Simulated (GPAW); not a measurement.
Runs of GPAW 26.7.0 on CdO (Monteponite). It takes space group Fm-3m (No. 225, cubic). Conventional cell: a = 4.699 Å, b = 4.699 Å, c = 4.699 Å, α = 90.00°, β = 90.00°, γ = 90.00°. Cd (site symmetry m-3m) is surrounded by 6 O at 2.35 Å. O (site symmetry m-3m) has 6 Cd at 2.35 Å as nearest neighbours. 

```tsv
task	level	potentials or basis	spin	cell	k mesh	smearing	eigensolver	optimizer	fmax	max steps	convergence	gap on the mesh (eV)	pressure (GPa)
single point	PBEsol	PAW data sets generated in the run's folder for this functional, pw	off	as given	10 × 10 × 10	gaussian 0.1 eV	-	-	-	-	-	none	-1.3
relaxation of cell and atoms	BLYP+D3(BJ)	PAW data sets generated in the run's folder for this functional, pw	off	relaxed	10 × 10 × 10	fermi-dirac 0.05 eV	davidson	FIRE	0.01 eV/Å	40	density=1e-05 forces=0.0001	none	-0.1
relaxation of cell and atoms	BLYP+D4	PAW data sets generated in the run's folder for this functional, pw	off	relaxed to -2 GPa	10 × 10 × 10	fermi-dirac 0.05 eV	davidson	BFGS	0.02 eV/Å	100	density=1e-05 forces=0.0001	none	-2.0
relaxation of cell and atoms	revPBE+D4	the program's PAW data sets (release 1.2.1) made for this functional, pw	off	relaxed to 20 GPa	10 × 10 × 10	fermi-dirac 0.05 eV	-	LBFGS	0.02 eV/Å	40	density=1e-05 forces=0.0001	none	19.9
band structure	PBEint	PAW data sets generated in the run's folder for this functional, pw	SOC, no magnetisation	as given	8 × 8 × 8	fermi-dirac 0.05 eV	-	-	-	-	-	-	(a)
band structure	revPBE	the program's PAW data sets (release 1.2.1) made for this functional, pw	SOC, no magnetisation	as given	8 × 8 × 8	fermi-dirac 0.05 eV	-	-	-	-	-	-	8.8
single point	PBEsol	PAW data sets generated in the run's folder for this functional, pw	off	as given	10 × 10 × 10	gaussian 0.05 eV	-	-	-	-	-	none	-1.3
```

Alike in all rows: cutoff (eV) 800.

Estimate the missing entries.

(a) 1.0.

Caveats: this crystal is a semiconductor, whose small gap the functional closes, so the metal is an error of the method; the real-space grid changes only in steps as the cell moves (some runs); pairwise dispersion overbinds metals, which lowers pressure and volume (some runs); spin-orbit coupling was added after a scalar SCF, so levels and gaps hold it while energy, forces, pressure and moments don't (some runs); this program's spin-orbit splittings come out too wide for heavy elements (some runs).

A k mesh can miss the band edges, and rows without SOC leave out spin-orbit coupling on Cd.

A gap of «none» marks a metal or a gap under the smearing width.

Runs at the PBE level aren't shown here.

Wall-clock times with 2 atoms in the input: PBEsol single point (2 runs), 22 s each; revPBE band structure, 46 s; PBEint band structure, 56 s; BLYP+D4 cell relaxation, 2.4 min; revPBE+D4 cell relaxation, 2.5 min; BLYP+D3(BJ) cell relaxation, 2.9 min. They ran on one thread of Arm Neoverse V1 or Arm Neoverse V2. This isn't a like-for-like benchmark. The hosts were shared with other jobs, which can slow a run.
